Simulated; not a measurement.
# HgTe (I-4m2): notebook

Runs on HgTe. Level: LDA. Tasks: band structure, single point, equation of state.

Program: an electronic-structure code. These are calculated values, not measurements. Logs are shortened: lines on timing, memory, paths and dates and some standing lists are left out, and cuts for length are marked.

## Step 1: Starting point

The structure is tetragonal, space group I-4m2 (No. 119). Conventional cell: a = 6.091 Å, b = 6.091 Å, c = 3.119 Å, α = 90.00°, β = 90.00°, γ = 90.00°. Around Hg (site symmetry -4m2) lie 2 Hg at 3.12 Å and 4 Te at 3.14 Å. Te (site symmetry -4m2) is surrounded by 2 Te at 3.12 Å and 4 Hg at 3.14 Å.

Measurements of this composition are mostly on another form, of space group No. 216.

## Step 2: Band structure, LDA

File input.yaml:

```yaml
crystal:
  lattice:
    - [-3.045603, 3.045603, 1.55941]
    - [3.045603, -3.045603, 1.55941]
    - [3.045603, 3.045603, -1.55941]
  atoms:
    - { symbol: Hg, position: [0.75, 0.25, 0.5] }
    - { symbol: Te, position: [0.0, 0.0, 0.0] }
hamiltonian:
  xc: lda
  pseudopotentials: { kind: paw }
kpoints:
  mp_grid: { grid: [10, 10, 10] }
  band_path:
    path:
      - [[0.0, 0.0, 0.0], [0.0, 0.0, 0.5], [-0.5, 0.5, 0.5], [0.0, 0.0, 0.0], [0.3155411497, 0.3155411497, -0.3155411497], [0.25, 0.25, 0.25], [0.0, 0.5, 0.0], [-0.3155411497, 0.6844588503, 0.3155411497], [-0.5, 0.5, 0.5]]
      - [[0.0, 0.0, 0.5], [0.25, 0.25, 0.25]]
    npoints: 14
scf:
  occupations: { method: fermi_dirac, width: 0.05 }
  n_extra_bands: 6
output:
  forces: true
  stress: true
  eigenvalues: true
  fatbands: true
```

Potentials or basis: built-in PAW.

Launch:

```
> dft run input.yaml --threads 2 --pin off --max-ram 5632MiB --backend cpu --events-out ev --progress --plain --runs-dir out
```

The program printed:

```text
Warning: RAYON_NUM_THREADS=2 ignored (pool sized by the plan → 2); use --threads N
scf.n_extra_bands = 6 over 18 filled bands (N_el = 36.0): the run solves 24 bands
Engine: dft, aarch64-unknown-linux-gnu
Pseudopotentials: kind: paw
Pseudopotential: Hg, paw, valence charge 20, recommended cutoff 420 eV (normal), Hg.paw
Pseudopotential: Te, paw, valence charge 16, recommended cutoff 420 eV (normal), Te.paw
Functional definition: SPW92
  exchange = slater_x
  correlation = pw_c
Crystal: 2 atoms, lattice volume = 57.858 Å³
Basis set: ecut = 420 eV, 1133 PW (Γ)
Bands: 24, of which v1, the nominal top of the filled ones, is band 18 counted from 1 (17 counted from 0)
Symmetry: 8 space group operations
Space group: I-4m2 (ITA 119), of the structure as read, at distance tolerance 3.9e-5 Å
k-points: 102 of 1000 (time reversal used)
Non-local potential: Hg, projectors of the file, l = 0: 3, l = 1: 2, l = 2: 2, l = 3: 1
Non-local potential: Te, projectors of the file, l = 0: 2, l = 1: 2, l = 2: 2, l = 3: 2
PAW form: soft (Blöchl's): semilocal exchange-correlation on the pseudo side does not see the compensation charge
PAW frozen core: Hg, regenerated for the run's functional, and the local potential with it (the file was generated under x = pbe(κ = 0.804, μ = 0.2195149727645171), c = pbe(β = 0.06672455060314922))
PAW frozen core: Te, regenerated for the run's functional, and the local potential with it (the file was generated under x = pbe(κ = 0.804, μ = 0.2195149727645171), c = pbe(β = 0.06672455060314922))
PAW one-centre angular grid: Hg, 590 points (default); XC on 64 Gauss nodes
PAW one-centre angular grid: Te, 590 points (default); XC on 64 Gauss nodes
Initial density: superposition of atomic densities (neutral atoms: chi_scale 0, normalization atom), corrected by the library's trained network
Initial wavefunctions: pseudopotential atomic-orbital guess
Functional: x = slater, c = lda
SCF iter   1: F=—  HF=-20349.527629 eV  |F-HF|=—  |Δ(HF+E_count)|=         —  Δρ=5.43e-3  dr2=1.47e-2  ethr=1.77e-3  ⟨swp⟩=6.5  Hψ=11782  notcnv=0  defer=7
preconditioner: auto → Kerker (q_TF=auto, 2.521 Å⁻¹)  [metal: Δε(μ)=0.055 eV  Ē_g=11.767 eV  σ=0.050 eV  W_gap=0.26  n_scr=16 (ndim 8)  ℏωp=20.7 eV  f_vac=0.000  D(μ)=1.16/eV (n_scr^D=4)]
SCF iter   2: F=—  HF=-20349.523813 eV  |F-HF|=—  |Δ(HF+E_count)|=   3.82e-3  Δρ=2.77e-3  dr2=3.87e-3  ethr=4.08e-5  ⟨swp⟩=2.1  Hψ=4023  notcnv=0  defer=32
SCF iter   3: F=—  HF=-20349.522697 eV  |F-HF|=—  |Δ(HF+E_count)|=   1.12e-3  Δρ=5.15e-4  dr2=1.36e-4  ethr=1.07e-5  ⟨swp⟩=2.5  Hψ=3651  notcnv=0  defer=32
SCF iter   4: F=—  HF=-20349.522683 eV  |F-HF|=—  |Δ(HF+E_count)|=   1.33e-5  Δρ=1.22e-4  dr2=1.05e-5  ethr=3.78e-7  ⟨swp⟩=1.9  Hψ=2852  notcnv=0  defer=32
SCF iter   5: F=—  HF=-20349.522685 eV  |F-HF|=—  |Δ(HF+E_count)|=   1.52e-6  Δρ=3.34e-5  dr2=5.60e-7  ethr=2.93e-8  ⟨swp⟩=2.3  Hψ=3222  notcnv=0  defer=32
SCF iter   6: F=-20349.522685 eV  HF=-20349.522685 eV  |F-HF|=3.66e-8  |Δ(HF+E_count)|=   1.50e-8  Δρ=9.21e-6  dr2=5.55e-8  ethr=2.78e-10  ⟨swp⟩=9.5  Hψ=12256  notcnv=0
SCF 1 converged in 6 iterations: F = -20349.522685 eV  dr2 = 5.55e-8
NSCF: frozen V_eff on 128 k-points
SCF converged after 6 iterations
Free energy (F): -20349.522685 eV
Harris-Foulkes:  -20349.522685 eV  (|F-HF|=3.66e-8)
Internal energy: -20349.512428 eV  (E = F + TS)
E sigma→0 (E₀):  -20349.517557 eV
Entropy (-TS):   -0.010256 eV (-5.128 meV/atom)
Fermi energy:    10.603610 eV
--- Per-component energies (eV) ---
  E_band       = -697.659056
  E_kinetic    = 784.423915
  E_local      = -4008.878555  (includes V_loc(G=0)·N_el)
  E_nonlocal   = -224.243483
  E_hartree    = 1973.533858
  E_xc         = -341.901718
  E_vxc        = -365.643822  (∫ρ·V_xc dr)
  E_paw        = -14165.198352  (= ΣΔE_a)
  E_vpaw       = -830.386377  (= ΣTr[D̂ρ^β])
  E_aug_tail   = 0.000652  (compensation charges beyond the density's cutoff)
  E_ewald      = -4368.503501
  E_core_change = 1.254754  (= ΣΔE_core)
  E_smearing   = -0.010256  (= −TS)
  E_closure    = 0.000000  (closes the sum)
  Σ components = -20349.522685   (vs F -20349.522685, Δ=0.00e0)
--- Forces (eV/Å), atoms counted from 1 ---
  atom   1  Hg     0.00000000     0.00000000     0.00000000
  atom   2  Te     0.00000000     0.00000000     0.00000000
  max |Σ_I F_I| component: 8.24e-18 eV/Å
--- Stress (GPa, compression-positive) ---
       -6.195486       0.000000       0.000000
        0.000000      -6.195486       0.000000
        0.000000       0.000000      -2.222648
  P = ⅓ Tr σ = -4.8712 GPa (-48.712 kbar)
--- Band table (eV; the first three rows and the last of 102) ---
  k-point 0: bands = ["-104.1604", "-52.4589", "-52.4426", "-52.4426", "-26.2431", "-26.1752", "-26.1752", "-26.1413", "-26.1407", "-1.8226", "3.2587", "3.9744", "4.0525", "4.4894", "4.4894", "7.1070", "8.2499", "8.2499", "14.0971", "15.3264", "17.4569", "17.4569", "20.0219", "21.0028"]
  k-point 1: bands = ["-104.1604", "-52.4589", "-52.4427", "-52.4426", "-26.2431", "-26.1752", "-26.1752", "-26.1412", "-26.1407", "-1.7812", "3.2562", "3.9777", "4.0172", "4.4884", "4.4958", "6.4902", "8.3679", "8.8831", "14.0658", "15.3790", "16.9324", "17.1311", "19.9977", "21.6066"]
  k-point 2: bands = ["-104.1604", "-52.4589", "-52.4427", "-52.4426", "-26.2431", "-26.1752", "-26.1751", "-26.1410", "-26.1407", "-1.6669", "3.2482", "3.9315", "3.9710", "4.4862", "4.5104", "5.6353", "8.6941", "9.8088", "13.9822", "15.0748", "15.9125", "17.0993", "19.9285", "21.8778"]
  k-point 101: bands = ["-104.1604", "-52.4589", "-52.4427", "-52.4427", "-26.2430", "-26.1750", "-26.1750", "-26.1411", "-26.1399", "-1.2152", "3.2192", "4.2695", "4.5197", "4.5197", "4.5342", "6.2074", "6.3658", "6.3658", "13.7731", "18.0708", "18.5646", "18.5646", "22.9232", "23.9692"]
```

fatbands.tsv:

```text
# ik	k_distance	band	e_minus_ef	hg0_l0_5S	hg0_l0_6S	hg0_l1_5P	hg0_l2_5D	te1_l0_5S	te1_l1_5P	te1_l2_4D
# fermi_ev = 10.603610
# lock_threshold_ev = 1e-12
# [0, 0, 0] at k_distance = 0.000000
# [0, 0, 0.5] at k_distance = 0.729393
# [-0.5, 0.5, 0.5] at k_distance = 1.458786
# [0, 0, 0] at k_distance = 2.490303
# [0.3155411497, 0.3155411497, -0.3155411497] at k_distance = 3.761684
# [0.25, 0.25, 0.25] at k_distance = 4.537411
# [0, 0.5, 0] at k_distance = 5.053169
# [-0.3155411497, 0.6844588503, 0.3155411497] at k_distance = 5.632604
# [-0.5, 0.5, 0.5] at k_distance = 6.375827
# [0, 0, 0.5] at k_distance = 6.375827
# [0.25, 0.25, 0.25] at k_distance = 7.383129
# jumps = 113
# n_points = 128
0	0.000000	0	-114.764043	0.998622	0.001026	0.000000	0.000092	0.000256	0.000000	0.000000
0	0.000000	1	-63.062464	0.000000	0.000000	0.999997	0.000000	0.000000	0.000000	0.000000
0	0.000000	2	-63.046250	0.000000	0.000000	0.998247	0.000000	0.000000	0.001750	0.000000
0	0.000000	3	-63.046250	0.000000	0.000000	0.998247	0.000000	0.000000	0.001750	0.000000
0	0.000000	4	-36.846714	0.000000	0.000086	0.000000	0.000003	0.000164	0.000000	0.999721
0	0.000000	5	-36.778826	0.000000	0.000000	0.000000	0.000000	0.000000	0.000000	0.999991
[... 2264 lines left out ...]
94	5.467051	14	-5.944604	0.000026	0.008323	0.000057	0.906989	0.054864	0.028811	0.000032
94	5.467051	15	-3.984922	0.000047	0.055478	0.000186	0.165139	0.009583	0.765089	0.000195
```

It took 23 s on 2 threads of Arm Neoverse N1, shared host; peak memory 0.42 GiB.

Results:

| Quantity | Value |
| --- | --- |
| Free energy | -20349.5227 eV |
| Pressure | -4.9 GPa |
| Band gap on the k mesh | none (metal or under the smearing width) |

Stress tensor (GPa, compression positive):
```
-6.20  0.00  0.00
 0.00 -6.20  0.00
 0.00  0.00 -2.22
```

Levels at the corners of the path, in eV from the Fermi level:
```csv
point,band 15,band 16,band 17,band 18,band 19,band 20,band 21,band 22
Γ,-6.11,-3.50,-2.35,-2.35,3.49,4.72,6.85,6.85
X,-6.06,-6.02,-0.81,1.50,1.97,2.89,3.46,9.12
M,-6.07,-4.40,-4.24,-4.24,3.17,7.47,7.96,7.96
Γ,-6.11,-3.50,-2.35,-2.35,3.49,4.72,6.85,6.85
Z,-5.96,-3.65,-2.10,-2.10,-2.10,3.98,5.72,5.72
P,-6.19,-4.44,-2.77,-1.73,2.23,3.14,5.41,5.94
N,-6.11,-4.44,-1.89,-1.02,-0.14,3.18,3.88,5.91
Z1,-5.96,-3.65,-2.10,-2.10,-2.10,3.98,5.72,5.72
M,-6.07,-4.40,-4.24,-4.24,3.17,7.47,7.96,7.96
X,-6.06,-6.02,-0.81,1.50,1.97,2.89,3.46,9.12
P,-6.19,-4.44,-2.77,-1.73,2.23,3.14,5.41,5.94
```

Caveat: spin-orbit coupling is left out, which moves the levels of the heavy elements; the PAW data sets come from PBE, with cores solved anew for the run's functional, which leaves a small shift of forces and pressure.

## Step 3: Single point, LDA, 27.19 Å³/atom (volume scaled by 0.94)

File input.yaml:

```yaml
crystal:
  lattice:
    - [-2.9834303915, 2.9834303915, 1.5275763738]
    - [2.9834303915, -2.9834303915, 1.5275763738]
    - [2.9834303915, 2.9834303915, -1.5275763738]
  atoms:
    - { symbol: Hg, position: [0.75, 0.25, 0.5] }
    - { symbol: Te, position: [0.0, 0.0, 0.0] }
hamiltonian:
  xc: lda
  pseudopotentials: { kind: paw }
kpoints:
  mp_grid: { grid: [10, 10, 10] }
scf:
  occupations: { method: fermi_dirac, width: 0.05 }
output:
  forces: true
  stress: true
  eigenvalues: true
```

Potentials or basis: built-in PAW.

Launch:

```
> dft run input.yaml --threads 2 --pin off --max-ram 5632MiB --backend cpu --events-out ev --progress --plain --runs-dir out
```

Wall time 8.2 s (2 threads of Arm Neoverse N1, shared host); peak memory 0.4 GiB.

The run converged. Its results:

* Free energy: -20349.6036 eV
* Pressure: -2.4 GPa
* Band gap on the k mesh: none (metal or under the smearing width)

Caveat: the PAW data sets come from PBE, with cores solved anew for the run's functional, which leaves a small shift of forces and pressure.

## Step 4: Single point, LDA, 27.77 Å³/atom (volume scaled by 0.96)

Edit input.yaml of step 3 so:

```diff
@@ -2,5 +2,5 @@
   lattice:
-    - [-2.9834303915, 2.9834303915, 1.5275763738]
-    - [2.9834303915, -2.9834303915, 1.5275763738]
-    - [2.9834303915, 2.9834303915, -1.5275763738]
+    - [-3.0044411569, 3.0044411569, 1.5383343083]
+    - [3.0044411569, -3.0044411569, 1.5383343083]
+    - [3.0044411569, 3.0044411569, -1.5383343083]
   atoms:
```

Launch:

```
> dft run input.yaml --threads 2 --pin off --max-ram 5632MiB --backend cpu --events-out ev --progress --plain --runs-dir out
```

Run time: 8.3 s. Hardware: 2 threads of Arm Neoverse N1, shared host; peak memory 0.41 GiB.

The run converged. Its results:

| Property | Result |
| --- | --- |
| Free energy | -20349.5826 eV |
| Pressure | -3.4 GPa |
| Band gap on the k mesh | none (metal or under the smearing width) |

Caveat: the PAW data sets come from PBE, with cores solved anew for the run's functional, which leaves a small shift of forces and pressure.

## Step 5: Single point, LDA, 28.35 Å³/atom (volume scaled by 0.98)

File input.yaml:

```yaml
crystal:
  lattice:
    - [-3.0251620955, 3.0251620955, 1.5489438457]
    - [3.0251620955, -3.0251620955, 1.5489438457]
    - [3.0251620955, 3.0251620955, -1.5489438457]
  atoms:
    - { symbol: Hg, position: [0.75, 0.25, 0.5] }
    - { symbol: Te, position: [0.0, 0.0, 0.0] }
hamiltonian:
  xc: lda
  pseudopotentials: { kind: paw }
kpoints:
  mp_grid: { grid: [10, 10, 10] }
scf:
  occupations: { method: fermi_dirac, width: 0.05 }
output:
  forces: true
  stress: true
  eigenvalues: true
  write_density: true
  write_potential: true
  elf: true
  volumetric_format: npy
```

Launch:

```
> dft run input.yaml --threads 2 --pin off --max-ram 5632MiB --backend cpu --events-out ev --progress --plain --runs-dir out
```

Wall time 12 s (2 threads of Arm Neoverse N1, shared host); peak memory 0.42 GiB.

Results (log left out):

- Free energy: -20349.5554 eV
- Pressure: -4.2 GPa
- Band gap on the k mesh: none (metal or under the smearing width)

Caveat: the PAW data sets come from PBE, with cores solved anew for the run's functional, which leaves a small shift of forces and pressure.

## Step 6: Single point, LDA, 28.93 Å³/atom

File input.yaml:

```yaml
crystal:
  lattice:
    - [-3.045603, 3.045603, 1.55941]
    - [3.045603, -3.045603, 1.55941]
    - [3.045603, 3.045603, -1.55941]
  atoms:
    - { symbol: Hg, position: [0.75, 0.25, 0.5] }
    - { symbol: Te, position: [0.0, 0.0, 0.0] }
hamiltonian:
  xc: lda
  pseudopotentials: { kind: paw }
kpoints:
  mp_grid: { grid: [10, 10, 10] }
scf:
  occupations: { method: fermi_dirac, width: 0.05 }
output:
  forces: true
  stress: true
  eigenvalues: true
```

Potentials or basis: built-in PAW.

Launch:

```
> dft run input.yaml --threads 2 --pin off --max-ram 5632MiB --backend cpu --events-out ev --progress --plain --runs-dir out
```

Wall time 8.4 s (2 threads of Arm Neoverse N1, shared host); peak memory 0.41 GiB.

Results (log left out):

```yaml
Free_energy: -20349.5227 eV
Pressure: -4.9 GPa
Band_gap_on_the_k_mesh: none (metal or under the smearing width)
```

Caveat: the PAW data sets come from PBE, with cores solved anew for the run's functional, which leaves a small shift of forces and pressure.

## Step 7: Single point, LDA, 29.51 Å³/atom (volume scaled by 1.02)

Edit input.yaml of step 6 so:

```diff
@@ -2,5 +2,5 @@
   lattice:
-    - [-3.045603, 3.045603, 1.55941]
-    - [3.045603, -3.045603, 1.55941]
-    - [3.045603, 3.045603, -1.55941]
+    - [-3.0657731441, 3.0657731441, 1.5697375195]
+    - [3.0657731441, -3.0657731441, 1.5697375195]
+    - [3.0657731441, 3.0657731441, -1.5697375195]
   atoms:
```

Launch:

```
> dft run input.yaml --threads 2 --pin off --max-ram 5632MiB --backend cpu --events-out ev --progress --plain --runs-dir out
```

Wall time 8.6 s (2 threads of Arm Neoverse N1, shared host); peak memory 0.42 GiB.

The run converged. Its results:

```yaml
Free_energy: -20349.4853 eV
Pressure: -5.5 GPa
Band_gap_on_the_k_mesh: none (metal or under the smearing width)
```

Caveat: the PAW data sets come from PBE, with cores solved anew for the run's functional, which leaves a small shift of forces and pressure.

## Step 8: Single point, LDA, 30.09 Å³/atom (volume scaled by 1.04)

File input.yaml:

```yaml
crystal:
  lattice:
    - [-3.0856813198, 3.0856813198, 1.5799309059]
    - [3.0856813198, -3.0856813198, 1.5799309059]
    - [3.0856813198, 3.0856813198, -1.5799309059]
  atoms:
    - { symbol: Hg, position: [0.75, 0.25, 0.5] }
    - { symbol: Te, position: [0.0, 0.0, 0.0] }
hamiltonian:
  xc: lda
  pseudopotentials: { kind: paw }
kpoints:
  mp_grid: { grid: [10, 10, 10] }
scf:
  occupations: { method: fermi_dirac, width: 0.05 }
output:
  forces: true
  stress: true
  eigenvalues: true
  write_density: true
  write_potential: true
  elf: true
  volumetric_format: npy
```

Launch:

```
> dft run input.yaml --threads 2 --pin off --max-ram 5632MiB --backend cpu --events-out ev --progress --plain --runs-dir out
```

Run time: 13 s. Hardware: 2 threads of Arm Neoverse N1, shared host; peak memory 0.43 GiB.

Results (log left out):

* Free energy: -20349.4437 eV
* Pressure: -6.0 GPa
* Band gap on the k mesh: none (metal or under the smearing width)

Caveat: the PAW data sets come from PBE, with cores solved anew for the run's functional, which leaves a small shift of forces and pressure.

## Step 9: Single point, LDA, 30.66 Å³/atom (volume scaled by 1.06)

File input.yaml:

```yaml
crystal:
  lattice:
    - [-3.1053358708, 3.1053358708, 1.5899944314]
    - [3.1053358708, -3.1053358708, 1.5899944314]
    - [3.1053358708, 3.1053358708, -1.5899944314]
  atoms:
    - { symbol: Hg, position: [0.75, 0.25, 0.5] }
    - { symbol: Te, position: [0.0, 0.0, 0.0] }
hamiltonian:
  xc: lda
  pseudopotentials: { kind: paw }
kpoints:
  mp_grid: { grid: [10, 10, 10] }
scf:
  occupations: { method: fermi_dirac, width: 0.05 }
output:
  forces: true
  stress: true
  eigenvalues: true
```

Potentials or basis: built-in PAW.

Launch:

```
> dft run input.yaml --threads 2 --pin off --max-ram 5632MiB --backend cpu --events-out ev --progress --plain --runs-dir out
```

It took 8.8 s on 2 threads of Arm Neoverse N1, shared host; peak memory 0.42 GiB.

The run converged. Its results:

| Item | Value |
| --- | --- |
| Free energy | -20349.3987 eV |
| Pressure | -6.5 GPa |
| Band gap on the k mesh | none (metal or under the smearing width) |

Caveat: the PAW data sets come from PBE, with cores solved anew for the run's functional, which leaves a small shift of forces and pressure.

## Step 10: Equation of state, LDA

Potentials or basis: built-in PAW.

This step only gathers the single runs of the series.

Results:

| Property | Result |
| --- | --- |
| Equilibrium volume | 25.99 Å³/atom (rough: see the caveat) |
| Bulk modulus at fixed shape and positions | 60 GPa (rough) |

Energy against volume, from the lowest point:
| volume (Å³/atom) | energy (meV/atom) |
| --- | --- |
| 27.193 | 0.00 |
| 27.772 | 10.47 |
| 28.351 | 24.09 |
| 28.929 | 40.44 |
| 29.508 | 59.16 |
| 30.086 | 79.91 |
| 30.665 | 102.42 |

Caveat: the minimum lies near or beyond the end of the volumes run; the cell was scaled at fixed shape and fractional positions, which overstates the stiffness of a crystal with free parameters, most of all of layers and chains. Spin-orbit coupling is left out, which matters for the levels of Hg, Te.
